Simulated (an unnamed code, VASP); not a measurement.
**One calculation of GaP, two programs**

The input INCAR:

```
SYSTEM = GaP
PREC = Accurate
ENCUT = 600
EDIFF = 1E-7
ISMEAR = -1
SIGMA = 0.05
LREAL = .FALSE.
LASPH = .TRUE.
NELM = 100
ALGO = Fast
ISIF = 3
LWAVE = .FALSE.
LCHARG = .FALSE.
GGA = PE
IVDW = 12
IBRION = 2
NSW = 60
EDIFFG = -0.01
```

The input KPOINTS:

```
regular mesh
0
G
  8 8 8
  0 0 0
```

Contents of POSCAR:

```
GaP
1.0
    0.0000000000      2.7252500000      2.7252500000
    2.7252500000      0.0000000000      2.7252500000
    2.7252500000      2.7252500000      0.0000000000
Ga P
1 1
Direct
    0.0000000000      0.0000000000      0.0000000000
    0.7500000000      0.7500000000      0.7500000000
```

File input.yaml:

```yaml
crystal:
  lattice:
    - [0.0, 2.72525, 2.72525]
    - [2.72525, 0.0, 2.72525]
    - [2.72525, 2.72525, 0.0]
  atoms:
    - { symbol: Ga, position: [0.0, 0.0, 0.0] }
    - { symbol: P, position: [0.75, 0.75, 0.75] }
hamiltonian:
  xc: pbe
  pseudopotentials: { kind: paw }
  dispersion: d3bj
kpoints:
  mp_grid: { grid: [8, 8, 8] }
scf:
  occupations: { method: fermi_dirac, width: 0.05 }
output:
  forces: true
  stress: true
relax:
  f_tol: 0.01
  max_steps: 40
  cell: { stress_tol: 0.05 }
```

Alike in both runs: task relaxation of cell and atoms; functional PBE; dispersion D3(BJ); k mesh 8 × 8 × 8; occupations fermi-dirac, width 0.05 eV; no spin polarisation.

|  | VASP | unnamed code |
| --- | --- | --- |
| version | VASP 6.6.1 | unnamed code |
| potentials or method | VASP PAW PBE potentials, release 64 (Ga_d, P) | unnamed-code PAW |
| plane-wave cutoff (eV) | 600 | 420 |
| valence electrons in the cell | 18 | 18 |

```tsv
	VASP	unnamed code	unnamed code less VASP
relaxed volume (Å³/atom)	20.16	20.19	+0.034
relaxed cell length with the largest relative difference (Å)	3.849	3.851	+0.0021
```

Caveats: the plane-wave basis is chosen anew once the cell has moved, so the energies of steps on either side of that aren't comparable (unnamed code). A k mesh can miss the band edges.

Run times:

- unnamed code: 19 s of wall time on 2 threads of an Intel Xeon at 2.5 GHz (Skylake/Cascade Lake), started by `dft run input.yaml --threads 2 --pin off --max-ram 5632MiB --backend cpu --events-out ev --progress --plain --runs-dir out`.

Each time is that of a single run on a shared host, so it is rough. The unnamed code's time covers its whole relaxation, of 4 steps. The unnamed code was a development build.
